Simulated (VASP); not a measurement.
Crystal: GeRh.

```
CELL_PARAMETERS angstrom
4.90839 0.00000 0.00000
0.00000 4.90839 0.00000
0.00000 0.00000 4.90839
ATOMIC_POSITIONS crystal
Rh 0.11779 0.11779 0.11779
Rh 0.38221 0.88221 0.61779
Rh 0.61779 0.38221 0.88221
Rh 0.88221 0.61779 0.38221
Ge 0.83372 0.83372 0.83372
Ge 0.66628 0.16628 0.33372
Ge 0.33372 0.66628 0.16628
Ge 0.16628 0.33372 0.66628
```

The cell is a database's computed one.

- Program: VASP 6.6.1
- Task: single point
- Functional: PBE
- Potentials or basis: VASP PAW PBE potentials, release 64 (Rh_pv, Ge_d)
- Cutoff: 520 eV
- k mesh: 6 × 6 × 6
- Occupations: fermi-dirac, width 0.05 eV
- Spin: no spin polarisation

On this cell: pressure 4.7 GPa; largest force 0.235 eV/Å; band gap on the k mesh none (metal or under the smearing width).

The same run follows on a disturbed copy (atoms moved at random, drawn with an rms of 0.05 Å):

```xyz
8
Lattice="4.9084 0.0000 0.0000 0.0000 4.9084 0.0000 0.0000 0.0000 4.9084" Properties=species:S:1:pos:R:3 pbc="T T T"
Rh    0.5966    0.5882    0.6356
Rh    1.8773    4.3274    3.0035
Rh    3.0475    1.8649    4.3031
Rh    4.3500    3.0119    1.8971
Ge    4.1348    4.1297    4.1272
Ge    3.3182    0.7763    1.6652
Ge    1.6332    3.3103    0.8171
Ge    0.8316    1.6541    3.2767
```

Q: What changes?

A: The energy (extrapolated to zero smearing) moves by +10.4 meV/atom; pressure 4.6 GPa; largest force 1.018 eV/Å; band gap on the k mesh none (metal or under the smearing width).

Forces on the atoms (eV/Å):
```
Rh   0.317  0.465 -0.354
Rh   0.037 -0.079  0.826
Rh   0.151  0.103  0.437
Rh  -0.373  0.413 -0.189
Ge  -0.410 -0.360 -0.347
Ge  -0.313  0.405 -0.116
Ge   0.501 -0.783 -0.414
Ge   0.090 -0.165  0.157
```

Stress tensor (GPa, compression positive):
```
 5.07  0.12  0.28
 0.12  4.38 -0.01
 0.28 -0.01  4.41
```

Cost: of two timed runs behind this (PBE single point; inputs of 8 atoms), the shorter took 2.4 min of wall time and the longer 12 min, on one MPI rank of Intel Xeon Platinum 8488C (Sapphire Rapids). Launch command: `mpirun -np 1 vasp_std > vasp.out`. The hosts were shared with other jobs.
